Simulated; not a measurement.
## Ca2CuBr2O2: input and output

The input, for the program (plane waves, PAW):

```yaml
crystal:
  lattice:
    - [-1.91367723, 1.91367723, 8.5258642]
    - [1.91367723, -1.91367723, 8.5258642]
    - [1.91367723, 1.91367723, -8.5258642]
  atoms:
    - { symbol: Cu, position: [0.0, 0.0, 0.0] }
    - { symbol: O, position: [0.5, 0.0, 0.5] }
    - { symbol: O, position: [0.0, 0.5, 0.5] }
    - { symbol: Ca, position: [0.4097, 0.4097, 0.0] }
    - { symbol: Ca, position: [0.5903, 0.5903, 0.0] }
    - { symbol: Br, position: [0.1707, 0.1707, 0.0] }
    - { symbol: Br, position: [0.8293, 0.8293, 0.0] }
kpoints:
  mp_grid: { grid: [7, 7, 7], shift: [0, 0, 0] }
magnetization:
  spin_polarized: false
scf:
  occupations: { method: fermi_dirac, width: 0.035 }
  lower_state_search: "off"
  max_iter: 200
hamiltonian:
  pseudopotentials: { kind: paw }
  xc: r2scan
  hubbard:
    projectors: all-electron-ortho-atomic
    sites: [{ species: Cu, l: d, u_eff: 6.72 }]
basis:
  ecutwfc: 500
  fft_grid_basis: typed
output:
  forces: true
  stress: true
  eigenvalues: true
  bader: true
  populations: true
  elf: true
  write_potential: true
  volumetric_format: npy
  dos:
    e_range: [-12, 8]
    de: 0.05
    projected: { site_lists: { Br: [Br], Ca: [Ca], Cu: [Cu], O: [O] } }
checkpoint:
  read: saved_state
```

The saved state is an earlier solution for the same cell, perhaps on another mesh. 

Parts of the output:

```
Cu: projections on atomic orbitals take those of the free atom [Ne] 3s2 3p6 3d10 4s1, of charge +0.00 (hamiltonian.pseudopotentials.projection_atoms); the dataset's partial waves leave at most 2.0e-6 of an orbital's norm unspanned inside its sphere
O: projections on atomic orbitals take those of the free atom [He] 2s2 2p4, of charge +0.00 (hamiltonian.pseudopotentials.projection_atoms); the dataset's partial waves leave at most 1.9e-8 of an orbital's norm unspanned inside its sphere
Ca: projections on atomic orbitals take those of the free atom [Ne] 3s2 3p6 4s2, of charge +0.00 (hamiltonian.pseudopotentials.projection_atoms); the dataset's partial waves leave at most 2.9e-7 of an orbital's norm unspanned inside its sphere
Br: projections on atomic orbitals take those of the free atom [Ar 3d10] 4s2 4p5, of charge +0.00 (hamiltonian.pseudopotentials.projection_atoms); the dataset's partial waves leave at most 2.8e-6 of an orbital's norm unspanned inside its sphere
Pseudopotentials: kind: paw
Pseudopotential: Cu, paw, valence charge 19, recommended cutoff 500 eV (meta_gga), Cu.paw
Pseudopotential: O, paw, valence charge 6, recommended cutoff 500 eV (meta_gga), O.paw
Pseudopotential: Ca, paw, valence charge 10, recommended cutoff 500 eV (meta_gga), Ca.paw
Pseudopotential: Br, paw, valence charge 7, recommended cutoff 500 eV (meta_gga), Br.paw
Functional definition: r2SCAN
  exchange = r2scan_x(k0 = k0, k1 = k1, a1 = a1)
  correlation = r2scan_c
Crystal: 7 atoms, lattice volume = 124.892 Å³
Basis set: ecut = 500 eV, 3131 PW (Γ), exchange–correlation on 288×288×288 points (64 copies of the dense FFT grid, shifted against one another)
Bands: 40, of which v1, the nominal top of the filled ones, is band 33 counted from 1 (32 counted from 0)
Symmetry: 16 space group operations
Space group: I4/mmm (ITA 139), of the structure as read, at distance tolerance 5.0e-5 Å
k-points: 40 of 343
Initial density: read from a saved state, or passed on in memory by an earlier SCF of this step, an earlier step, the calling program or the single point that the run made first
Functional: x = r2scan, c = r2scan; τ floored in thin density (d = 2e-4 eV/Å³)
Free energy (F): -17005.8762 eV
Harris-Foulkes:  -17005.8762 eV  (|F-HF|=1.76e-8)
Internal energy: -17005.8733 eV  (E = F + TS)
E sigma→0 (E₀):  -17005.8748 eV
Entropy (-TS):   -0.0029 eV (-0.415 meV/atom)
Fermi energy:    7.4593 eV
--- Per-component energies (eV) ---
  E_band       = -851.8942
  E_kinetic    = 1481.3027
  E_local      = -12248.2700  (includes V_loc(G=0)·N_el)
  E_nonlocal   = 764.2074
  E_hartree    = 5398.3885
  E_xc         = -1009.7250
  E_vxc        = -957.4415  (∫ρ·V_xc dr)
  E_hubbard    = 1.2938  (on-site DFT+U / exact-exchange correction)
  E_vhub       = -29.4114  (the Hubbard potential's part of the band-sum identity)
  E_paw        = -8270.0414  (= ΣΔE_a)
  E_vpaw       = -715.8780  (= ΣTr[D̂ρ^β])
  E_aug_tail   = 0.0022  (compensation charges beyond the density's cutoff)
  E_vtau       = 56.8286  (kinetic-family band-sum trace: ∫τ·v_τ [+ j·A + Jᵃ·Aᵃ] dr)
  E_ewald      = -3121.9088
  E_core_change = -1.1227  (= ΣΔE_core)
  E_smearing   = -0.0029  (= −TS)
--- Forces (eV/Å), atoms counted from 1 ---
  atom   1  Cu     0.0000     0.0000     0.0000
  atom   2  O      0.0000     0.0000     0.0000
  atom   3  O      0.0000     0.0000     0.0000
  atom   4  Ca     0.0000     0.0000     0.0630
  atom   5  Ca     0.0000     0.0000    -0.0630
  atom   6  Br     0.0000     0.0000     0.1689
  atom   7  Br     0.0000     0.0000    -0.1689
--- Stress (GPa, compression-positive) ---
        3.4287       0.0000       0.0000
        0.0000       3.4287       0.0000
        0.0000       0.0000       2.0948
  P = ⅓ Tr σ = 2.9841 GPa (29.841 kbar)
--- Löwdin populations: 7 sites ---
  site symbol       q [e]
     0     Cu     18.0640
     1      O      7.1537
     2      O      7.1537
     3     Ca      8.3575
     4     Ca      8.3575
     5     Br      7.6321
     6     Br      7.6321
  spilling = 0.0100 (of n_electrons = 65.0000)
```

Total energies depend on the potentials used, so only differences within one code and one set of settings carry meaning.

Origin: a database entry at a rescaled volume. Caveats: odd electron count without spin polarisation, so a magnetic state may lie lower; the k mesh is coarse if the cell is a metal.

The run behind this (7 atoms in its input) needed 92 s of wall time on one thread (processor not recorded). The program was a development build.
